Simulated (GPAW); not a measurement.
# ZnS (F-43m) in GPAW: a series of runs

Aim: see how the results for ZnS move with the level of theory and the settings. Levels: BLYP+D3(BJ), BLYP+D4. Tasks: relaxation of cell and atoms.

Everything below comes from runs of GPAW 26.7.0. Logs are shortened: lines on timing, memory, paths and dates and some standing lists are left out, and cuts for length are marked. The log counts tension as positive stress, the text compression.

## 1. Starting point

It takes space group F-43m (No. 216, cubic). The conventional cell has a = 5.404 Å, b = 5.404 Å, c = 5.404 Å, α = 90.00°, β = 90.00°, γ = 90.00°. Zn (site symmetry -43m) has 4 S at 2.34 Å as nearest neighbours. S (site symmetry -43m) is surrounded by 4 Zn at 2.34 Å.

## 2. Relaxation of cell and atoms, BLYP+D3(BJ), target pressure 10 GPa, at which the enthalpy is minimised

run.py reads:

```python
from ase import Atoms
from ase.calculators.mixing import SumCalculator
from ase.filters import FrechetCellFilter
from ase.io import write
from ase.optimize import BFGS
from ase.units import GPa
from dftd3.ase import DFTD3
from gpaw import GPAW, PW, setup_paths

setup_paths.insert(0, '.')

atoms = Atoms(['Zn', 'S'],
              cell=[[0.0, 2.702, 2.702],
                    [2.702, 0.0, 2.702],
                    [2.702, 2.702, 0.0]],
              scaled_positions=[[0.75, 0.75, 0.75],
                                [0.0, 0.0, 0.0]],
              pbc=True)

calc = GPAW(mode=PW(600),
            xc='BLYP',
            kpts={'size': (9, 9, 9), 'gamma': True},
            occupations={'name': 'fermi-dirac', 'width': 0.05},
            nbands=18,
            convergence={'density': 1e-05, 'forces': 0.0001},
            eigensolver='davidson',
            maxiter=150,
            txt='gpaw.txt')
atoms.calc = SumCalculator([calc, DFTD3(method='blyp', damping='d3bj')])
opt = BFGS(FrechetCellFilter(atoms, scalar_pressure=10 * GPa), trajectory='relax.traj', logfile='-')
done = opt.run(fmax=0.05, steps=40)
calc.write('gs.gpw')
write('result.traj', atoms)
print('Converged:', done)
print('Cell:', atoms.cell.cellpar().round(4))
print('Volume:', round(atoms.get_volume(), 4))
print(atoms.get_scaled_positions().round(5))
```

Potentials or basis: PAW data sets generated in the run's folder for this functional, pw.

Command:

```sh
$ gpaw-setup -f BLYP S Zn
$ OMP_NUM_THREADS=1 python run.py
```

gpaw.txt:

```text
__  _  _
 | _ |_)|_||  |
 |__||  | ||/\| - 26.7.0

Input parameters:
  mode=PW(ecut=600.0),
  convergence={'density': 1e-05, 'forces': 0.0001},
  eigensolver=Davidson(niter=2),
  kpts=MonkhorstPack(size=(9, 9, 9), gamma=True),
  maxiter=150,
  nbands=18,
  occupations=Occupations(name='fermi-dirac', width=0.05),
  xc=XC(name='BLYP')

Diagonalizing LCAO Hamiltonian
Converting LCAO to pw mode

                    Zn

       S

Atoms  # Å, Bohr magnetons
|   | symbol |        x |        y |        z |    initial magnetic moments |
|---|--------|----------|----------|----------|-----------------------------|
| 0 |     Zn | 4.053000 | 4.053000 | 4.053000 | ( 0.0000,  0.0000,  0.0000) |
| 1 |      S | 0.000000 | 0.000000 | 0.000000 | ( 0.0000,  0.0000,  0.0000) |

Unit cell  # Å
| periodic |        x |        y |        z |  lengths |    angles |
|----------|----------|----------|----------|----------|-----------|
|      yes | 0.000000 | 2.702000 | 2.702000 | 3.821205 | 60.000000 |
|      yes | 2.702000 | 0.000000 | 2.702000 | 3.821205 | 60.000000 |
|      yes | 2.702000 | 2.702000 | 0.000000 | 3.821205 | 60.000000 |

Number of symmetries: 24
Symmetry operations  # r_c * U_cc + t_c -> r_c
|    | kind |            matrix            |
|----|------|------------------------------|
|  0 |  E   |  1, 0, 0,  0, 1, 0,  0, 0, 1 |
|  1 |  σ   |  1, 0, 0,  0, 0, 1,  0, 1, 0 |
|  2 |  σ   |  1, 0,-1,  0, 1,-1,  0, 0,-1 |
|  3 |  C3  |  1, 0,-1,  0, 0,-1,  0, 1,-1 |
|  4 |  C3  |  1,-1, 0,  0,-1, 1,  0,-1, 0 |
|  5 |  σ   |  1,-1, 0,  0,-1, 0,  0,-1, 1 |
|  6 |  σ   |  0, 1, 0,  1, 0, 0,  0, 0, 1 |
|  7 |  C3  |  0, 1, 0,  0, 0, 1,  1, 0, 0 |
|  8 |  C2  |  0, 1,-1,  1, 0,-1,  0, 0,-1 |
|  9 |  S4  |  0, 1,-1,  0, 0,-1,  1, 0,-1 |
| 10 |  C3  |  0, 0, 1,  1, 0, 0,  0, 1, 0 |
| 11 |  σ   |  0, 0, 1,  0, 1, 0,  1, 0, 0 |
| 12 |  S4  |  0, 0,-1,  1, 0,-1,  0, 1,-1 |
| 13 |  C3  |  0, 0,-1,  0, 1,-1,  1, 0,-1 |
[... 136 lines left out ...]
convergence criteria:
- Maximum integral of absolute [dens]ity change: 1e-05 electrons / valence electron
- Maximum change in the atomic [forces] across last 2 cycles: 0.0001 eV/Ang OR
Maximum error relative to the maximum force is below inf
- Maximum [total energy] change in last 3 cyles: 0.0005 eV / valence electron
- Maximum integral of absolute [eigenst]ate change: 4e-08 eV^2 / valence electron
maximum number of iterations: 150

SCF iterations
|iter     | |      energy | eigst |  dens |force |
|---------|-|-------------|-------|-------|------|
|iter:   1| |   -6.218823 | -0.16 |       |      |
|iter:   2| |   -6.140736 | -1.19 | -1.15 |      |
|iter:   3| |   -5.841152 | -1.36 | -1.19 |      |
|iter:   4| |   -5.817885 | -2.12 | -1.76 |      |
|iter:   5| |   -5.811701 | -2.94 | -2.07 |      |
|iter:   6| |   -5.811977c| -4.17 | -2.46 |      |
|iter:   7| |   -5.811984c| -5.61 | -3.52 |      |
|iter:   8| |   -5.811988c| -6.14 | -3.89 |      |
|iter:   9| |   -5.811988c| -7.68c| -4.90 |      |
|iter:  10| |   -5.811988c| -8.33c| -5.35c|      |
|iter:  11| |   -5.811988c| -9.33c| -5.60c|-16.38c|
[... 46 lines left out ...]
Stress tensor  # eV/Ang^3
|         x |         y |         z |
|-----------|-----------|-----------|
| -0.029695 | -0.000000 | -0.000000 |
| -0.000000 | -0.029695 |  0.000000 |
| -0.000000 |  0.000000 | -0.029695 |

Forces  # eV/Ang
|       x |       y |       z |
|---------|---------|---------|
| 0.00000 | 0.00000 | 0.00000 |  # Zn   0
| 0.00000 | 0.00000 | 0.00000 |  # S    1

Interpolating wave functions to new cell

                    Zn

       S

Atoms  # Å, Bohr magnetons
|   | symbol |         x |        y |        z |    initial magnetic moments |
|---|--------|-----------|----------|----------|-----------------------------|
| 0 |     Zn |  4.012359 | 4.012359 | 4.012359 | ( 0.0000,  0.0000,  0.0000) |
| 1 |      S | -0.000000 | 0.000000 | 0.000000 | ( 0.0000,  0.0000,  0.0000) |

Unit cell  # Å
| periodic |        x |        y |        z |  lengths |    angles |
|----------|----------|----------|----------|----------|-----------|
|      yes | 0.000000 | 2.674906 | 2.674906 | 3.782889 | 60.000000 |
|      yes | 2.674906 | 0.000000 | 2.674906 | 3.782889 | 60.000000 |
|      yes | 2.674906 | 2.674906 | 0.000000 | 3.782889 | 60.000000 |

Number of symmetries: 24
Symmetry operations  # r_c * U_cc + t_c -> r_c
|    | kind |            matrix            |
|----|------|------------------------------|
|  0 |  E   |  1, 0, 0,  0, 1, 0,  0, 0, 1 |
|  1 |  σ   |  1, 0, 0,  0, 0, 1,  0, 1, 0 |
|  2 |  σ   |  1, 0,-1,  0, 1,-1,  0, 0,-1 |
|  3 |  C3  |  1, 0,-1,  0, 0,-1,  0, 1,-1 |
|  4 |  C3  |  1,-1, 0,  0,-1, 1,  0,-1, 0 |
|  5 |  σ   |  1,-1, 0,  0,-1, 0,  0,-1, 1 |
|  6 |  σ   |  0, 1, 0,  1, 0, 0,  0, 0, 1 |
|  7 |  C3  |  0, 1, 0,  0, 0, 1,  1, 0, 0 |
|  8 |  C2  |  0, 1,-1,  1, 0,-1,  0, 0,-1 |
|  9 |  S4  |  0, 1,-1,  0, 0,-1,  1, 0,-1 |
| 10 |  C3  |  0, 0, 1,  1, 0, 0,  0, 1, 0 |
| 11 |  σ   |  0, 0, 1,  0, 1, 0,  1, 0, 0 |
| 12 |  S4  |  0, 0,-1,  1, 0,-1,  0, 1,-1 |
| 13 |  C3  |  0, 0,-1,  0, 1,-1,  1, 0,-1 |
[... 204 lines left out ...]
Stress tensor  # eV/Ang^3
|         x |         y |         z |
|-----------|-----------|-----------|
| -0.046124 |  0.000000 | -0.000000 |
|  0.000000 | -0.046124 | -0.000000 |
| -0.000000 | -0.000000 | -0.046124 |

Forces  # eV/Ang
|       x |        y |        z |
|---------|----------|----------|
| 0.00000 | -0.00000 | -0.00000 |  # Zn   0
| 0.00000 | -0.00000 | -0.00000 |  # S    1

Interpolating wave functions to new cell

                   Zn

       S

Atoms  # Å, Bohr magnetons
|   | symbol |        x |        y |        z |    initial magnetic moments |
|---|--------|----------|----------|----------|-----------------------------|
| 0 |     Zn | 3.873215 | 3.873215 | 3.873215 | ( 0.0000,  0.0000,  0.0000) |
| 1 |      S | 0.000000 | 0.000000 | 0.000000 | ( 0.0000,  0.0000,  0.0000) |

Unit cell  # Å
| periodic |        x |         y |        z |  lengths |    angles |
|----------|----------|-----------|----------|----------|-----------|
|      yes | 0.000000 |  2.582143 | 2.582143 | 3.651702 | 60.000000 |
|      yes | 2.582143 | -0.000000 | 2.582143 | 3.651702 | 60.000000 |
|      yes | 2.582143 |  2.582143 | 0.000000 | 3.651702 | 60.000000 |

Number of symmetries: 24
Symmetry operations  # r_c * U_cc + t_c -> r_c
|    | kind |            matrix            |
|----|------|------------------------------|
|  0 |  E   |  1, 0, 0,  0, 1, 0,  0, 0, 1 |
|  1 |  σ   |  1, 0, 0,  0, 0, 1,  0, 1, 0 |
|  2 |  σ   |  1, 0,-1,  0, 1,-1,  0, 0,-1 |
|  3 |  C3  |  1, 0,-1,  0, 0,-1,  0, 1,-1 |
|  4 |  C3  |  1,-1, 0,  0,-1, 1,  0,-1, 0 |
|  5 |  σ   |  1,-1, 0,  0,-1, 0,  0,-1, 1 |
|  6 |  σ   |  0, 1, 0,  1, 0, 0,  0, 0, 1 |
|  7 |  C3  |  0, 1, 0,  0, 0, 1,  1, 0, 0 |
|  8 |  C2  |  0, 1,-1,  1, 0,-1,  0, 0,-1 |
|  9 |  S4  |  0, 1,-1,  0, 0,-1,  1, 0,-1 |
| 10 |  C3  |  0, 0, 1,  1, 0, 0,  0, 1, 0 |
| 11 |  σ   |  0, 0, 1,  0, 1, 0,  1, 0, 0 |
| 12 |  S4  |  0, 0,-1,  1, 0,-1,  0, 1,-1 |
| 13 |  C3  |  0, 0,-1,  0, 1,-1,  1, 0,-1 |
[... 144 lines left out ...]
SCF iterations
|iter     | |      energy | eigst |  dens |force |
|---------|-|-------------|-------|-------|------|
|iter:   1| |   -5.794833 |       |       |      |
|iter:   2| |   -5.740730 | -1.88 | -1.27 |      |
|iter:   3| |   -5.737421 | -1.15 | -1.29 |      |
|iter:   4| |   -5.467180 | -1.36 | -1.60 |      |
|iter:   5| |   -5.454644 | -2.84 | -2.03 |      |
|iter:   6| |   -5.454283 | -3.17 | -2.40 |      |
|iter:   7| |   -5.454241c| -4.62 | -3.08 |      |
|iter:   8| |   -5.454252c| -5.54 | -3.61 |      |
|iter:   9| |   -5.454250c| -6.65 | -4.27 |      |
|iter:  10| |   -5.454251c| -7.95c| -4.97 |      |
|iter:  11| |   -5.454251c| -8.69c| -5.26c|      |
|iter:  12| |   -5.454251c|-10.23c| -6.04c|-16.39c|

Converged in 12 steps
Energy contributions relative to reference atoms: (reference = -59734.185231)

Energy contributions:
  Kinetic:          26.495989
  Coulomb:         -21.894083
  Zero:              0.014252
  External:          0.000000
  Xc:              -10.070408
  Entropy:          -0.000000
  Spinorbit:         0.000000
  ----------------------------
  Free energy:      -5.454251
  Extrapolated:     -5.454251
[... 31 lines left out ...]
Stress tensor  # eV/Ang^3
|         x |         y |         z |
|-----------|-----------|-----------|
| -0.122160 |  0.000000 | -0.000000 |
|  0.000000 | -0.122160 | -0.000000 |
| -0.000000 | -0.000000 | -0.122160 |

Forces  # eV/Ang
|       x |        y |        z |
|---------|----------|----------|
| 0.00000 | -0.00000 |  0.00000 |  # Zn   0
| 0.00000 | -0.00000 | -0.00000 |  # S    1

Interpolating wave functions to new cell

                   Zn

       S

Atoms  # Å, Bohr magnetons
|   | symbol |        x |        y |        z |    initial magnetic moments |
|---|--------|----------|----------|----------|-----------------------------|
| 0 |     Zn | 3.891688 | 3.891688 | 3.891688 | ( 0.0000,  0.0000,  0.0000) |
| 1 |      S | 0.000000 | 0.000000 | 0.000000 | ( 0.0000,  0.0000,  0.0000) |

Unit cell  # Å
| periodic |        x |         y |         z |  lengths |    angles |
|----------|----------|-----------|-----------|----------|-----------|
|      yes | 0.000000 |  2.594458 |  2.594458 | 3.669118 | 60.000000 |
|      yes | 2.594458 | -0.000000 |  2.594458 | 3.669118 | 60.000000 |
|      yes | 2.594458 |  2.594458 | -0.000000 | 3.669118 | 60.000000 |

Number of symmetries: 24
Symmetry operations  # r_c * U_cc + t_c -> r_c
|    | kind |            matrix            |
|----|------|------------------------------|
|  0 |  E   |  1, 0, 0,  0, 1, 0,  0, 0, 1 |
|  1 |  σ   |  1, 0, 0,  0, 0, 1,  0, 1, 0 |
|  2 |  σ   |  1, 0,-1,  0, 1,-1,  0, 0,-1 |
|  3 |  C3  |  1, 0,-1,  0, 0,-1,  0, 1,-1 |
|  4 |  C3  |  1,-1, 0,  0,-1, 1,  0,-1, 0 |
|  5 |  σ   |  1,-1, 0,  0,-1, 0,  0,-1, 1 |
|  6 |  σ   |  0, 1, 0,  1, 0, 0,  0, 0, 1 |
|  7 |  C3  |  0, 1, 0,  0, 0, 1,  1, 0, 0 |
|  8 |  C2  |  0, 1,-1,  1, 0,-1,  0, 0,-1 |
|  9 |  S4  |  0, 1,-1,  0, 0,-1,  1, 0,-1 |
| 10 |  C3  |  0, 0, 1,  1, 0, 0,  0, 1, 0 |
| 11 |  σ   |  0, 0, 1,  0, 1, 0,  1, 0, 0 |
| 12 |  S4  |  0, 0,-1,  1, 0,-1,  0, 1,-1 |
| 13 |  C3  |  0, 0,-1,  0, 1,-1,  1, 0,-1 |
[... 203 lines left out ...]
Stress tensor  # eV/Ang^3
|         x |         y |         z |
|-----------|-----------|-----------|
| -0.110003 |  0.000000 |  0.000000 |
|  0.000000 | -0.110003 | -0.000000 |
|  0.000000 | -0.000000 | -0.110003 |

Forces  # eV/Ang
|        x |        y |        z |
|----------|----------|----------|
|  0.00000 |  0.00000 |  0.00000 |  # Zn   0
| -0.00000 | -0.00000 | -0.00000 |  # S    1

# Writing to gs.gpw (mode='')
```

Run time: 53 s. Hardware: 1 thread of Arm Neoverse V2, shared host; peak memory 0.2 GiB.

What came out:

* Free energy: -7.0418 eV
* Relaxed volume: 17.46 Å³/atom
* Relaxed cell: a = 3.669 Å, b = 3.669 Å, c = 3.669 Å, α = 60.00°, β = 60.00°, γ = 60.00°
* Space group after relaxing (to 0.05 Å): F-43m (No. 216)
* Energy change on relaxing (the enthalpy is what falls): +51.7 meV/atom
* Ionic steps: 4
* Pressure after relaxing: 9.8 GPa
* Band gap on the k mesh: 2.68 eV, direct
* Dispersion energy per atom: -0.765 eV

The path:
```tsv
step	energy change (eV)	largest force (eV/Å)	pressure (GPa)	volume (Å³)
1	0.0000	0.0000	-1.46	39.45
2	-0.0022	0.0000	0.81	38.28
3	0.1368	0.0000	11.59	34.43
4	0.1035	0.0000	9.85	34.93
```

Final structure:
```xyz
2
Lattice="0.0000 2.5945 2.5945 2.5945 0.0000 2.5945 2.5945 2.5945 0.0000" Properties=species:S:1:pos:R:3 pbc="T T T"
Zn    3.8917    3.8917    3.8917
S     0.0000    0.0000    0.0000
```

Caveat: the real-space grid changes only in steps as the cell moves.

## 3. Relaxation of cell and atoms, BLYP+D4

run.py reads:

```python
from ase.calculators.mixing import SumCalculator
from ase.filters import FrechetCellFilter
from ase.io import read, write
from ase.optimize import BFGS
from dftd4.ase import DFTD4
from gpaw import GPAW, PW, setup_paths

setup_paths.insert(0, '.')

atoms = read('ZnS.xyz')

calc = GPAW(mode=PW(600),
            xc='BLYP',
            kpts={'size': (9, 9, 9), 'gamma': True},
            occupations={'name': 'fermi-dirac', 'width': 0.05},
            nbands=18,
            convergence={'density': 1e-05, 'forces': 0.0001},
            eigensolver='davidson',
            maxiter=150,
            txt='gpaw.txt')
atoms.calc = SumCalculator([calc, DFTD4(method='blyp')])
opt = BFGS(FrechetCellFilter(atoms), trajectory='relax.traj', logfile='-')
done = opt.run(fmax=0.02, steps=60)
calc.write('gs.gpw')
write('result.traj', atoms)
print('Converged:', done)
print('Cell:', atoms.cell.cellpar().round(4))
print('Volume:', round(atoms.get_volume(), 4))
print(atoms.get_scaled_positions().round(5))
```

ZnS.xyz reads:

```xyz
2
Lattice="0.0000000000 2.7020000000 2.7020000000 2.7020000000 0.0000000000 2.7020000000 2.7020000000 2.7020000000 0.0000000000" Properties=species:S:1:pos:R:3 pbc="T T T"
Zn     4.0530000000      4.0530000000      4.0530000000
S      0.0000000000      0.0000000000      0.0000000000
```

Potentials or basis: PAW data sets generated in the run's folder for this functional, pw.

Command:

```sh
$ gpaw-setup -f BLYP S Zn
$ OMP_NUM_THREADS=1 python run.py
```

gpaw.txt:

```text
__  _  _
 | _ |_)|_||  |
 |__||  | ||/\| - 26.7.0

Input parameters:
  mode=PW(ecut=600.0),
  convergence={'density': 1e-05, 'forces': 0.0001},
  eigensolver=Davidson(niter=2),
  kpts=MonkhorstPack(size=(9, 9, 9), gamma=True),
  maxiter=150,
  nbands=18,
  occupations=Occupations(name='fermi-dirac', width=0.05),
  xc=XC(name='BLYP')

Diagonalizing LCAO Hamiltonian
Converting LCAO to pw mode

                    Zn

       S

Atoms  # Å, Bohr magnetons
|   | symbol |        x |        y |        z |    initial magnetic moments |
|---|--------|----------|----------|----------|-----------------------------|
| 0 |     Zn | 4.053000 | 4.053000 | 4.053000 | ( 0.0000,  0.0000,  0.0000) |
| 1 |      S | 0.000000 | 0.000000 | 0.000000 | ( 0.0000,  0.0000,  0.0000) |
[... 494 lines left out ...]
|----------|----------|----------|----------|----------|-----------|
|      yes | 0.000000 | 2.693431 | 2.693431 | 3.809087 | 59.999997 |
|      yes | 2.693431 | 0.000000 | 2.693431 | 3.809087 | 59.999997 |
|      yes | 2.693431 | 2.693431 | 0.000000 | 3.809087 | 59.999997 |

Number of symmetries: 6
Symmetry operations  # r_c * U_cc + t_c -> r_c
|   | kind |            matrix            |
|---|------|------------------------------|
| 0 |  E   |  1, 0, 0,  0, 1, 0,  0, 0, 1 |
| 1 |  σ   |  1, 0, 0,  0, 0, 1,  0, 1, 0 |
| 2 |  σ   |  0, 1, 0,  1, 0, 0,  0, 0, 1 |
| 3 |  C3  |  0, 1, 0,  0, 0, 1,  1, 0, 0 |
| 4 |  C3  |  0, 0, 1,  1, 0, 0,  0, 1, 0 |
| 5 |  σ   |  0, 0, 1,  0, 1, 0,  1, 0, 0 |
[... 134 lines left out ...]
SCF iterations
|iter     | |      energy | eigst |  dens |force |
|---------|-|-------------|-------|-------|------|
|iter:   1| |   -5.801658 |       |       |      |
|iter:   2| |   -5.801354 | -4.12 | -2.39 |      |
|iter:   3| |   -5.801138c| -3.40 | -2.42 |      |
|iter:   4| |   -5.799891c| -3.62 | -2.75 |      |
|iter:   5| |   -5.799818c| -5.10 | -3.17 |      |
|iter:   6| |   -5.799815c| -5.39 | -3.52 |      |
|iter:   7| |   -5.799814c| -6.70 | -4.13 |      |
|iter:   8| |   -5.799814c| -7.60c| -4.71 |      |
|iter:   9| |   -5.799814c| -8.62c| -5.30c|      |
|iter:  10| |   -5.799814c| -9.92c| -6.16c|-7.03c|
[... 46 lines left out ...]
Stress tensor  # eV/Ang^3
|         x |         y |         z |
|-----------|-----------|-----------|
| -0.034648 |  0.000000 |  0.000000 |
|  0.000000 | -0.034648 |  0.000000 |
|  0.000000 |  0.000000 | -0.034648 |

Forces  # eV/Ang
|        x |        y |        z |
|----------|----------|----------|
|  0.00000 |  0.00000 |  0.00000 |  # Zn   0
| -0.00000 | -0.00000 | -0.00000 |  # S    1

# Writing to gs.gpw (mode='')
```

stdout:

```text
Step          Energy          fmax
BFGS:    0       -6.968606        0.084717
BFGS:    1       -6.968854        0.068578
BFGS:    2       -6.969268        0.000886
Converged: True
Cell: [ 3.8091  3.8091  3.8091 60.     60.     60.    ]
Volume: 39.0794
[[0.75 0.75 0.75]
 [0.   0.   0.  ]]
```

Wall time 80 s (1 thread of Arm Neoverse V2, shared host); peak memory 0.25 GiB.

What came out:

| Property | Result |
| --- | --- |
| Free energy | -6.9693 eV |
| Relaxed volume | 19.54 Å³/atom |
| Relaxed cell | a = 3.809 Å, b = 3.809 Å, c = 3.809 Å, α = 60.00°, β = 60.00°, γ = 60.00° |
| Space group after relaxing (to 0.05 Å) | F-43m (No. 216) |
| Energy gained by relaxing | 0.3 meV/atom |
| Ionic steps | 3 |
| Pressure after relaxing | 0.0 GPa |
| Band gap on the k mesh | 2.14 eV, direct |
| Dispersion energy per atom | -0.585 eV |

Step by step:
| step | energy change (eV) | largest force (eV/Å) | pressure (GPa) | volume (Å³) |
| --- | --- | --- | --- | --- |
| 1 | 0.0000 | 0.0000 | -0.69 | 39.45 |
| 2 | -0.0002 | 0.0000 | -0.56 | 39.38 |
| 3 | -0.0007 | 0.0000 | 0.01 | 39.08 |

Final structure:
```yaml
crystal:
  lattice:
    - [0.00000, 2.69343, 2.69343]
    - [2.69343, 0.00000, 2.69343]
    - [2.69343, 2.69343, 0.00000]
  atoms:
    - { symbol: Zn, position: [0.75000, 0.75000, 0.75000] }
    - { symbol: S, position: [0.00000, 0.00000, 0.00000] }
```

Caveat: the real-space grid changes only in steps as the cell moves.
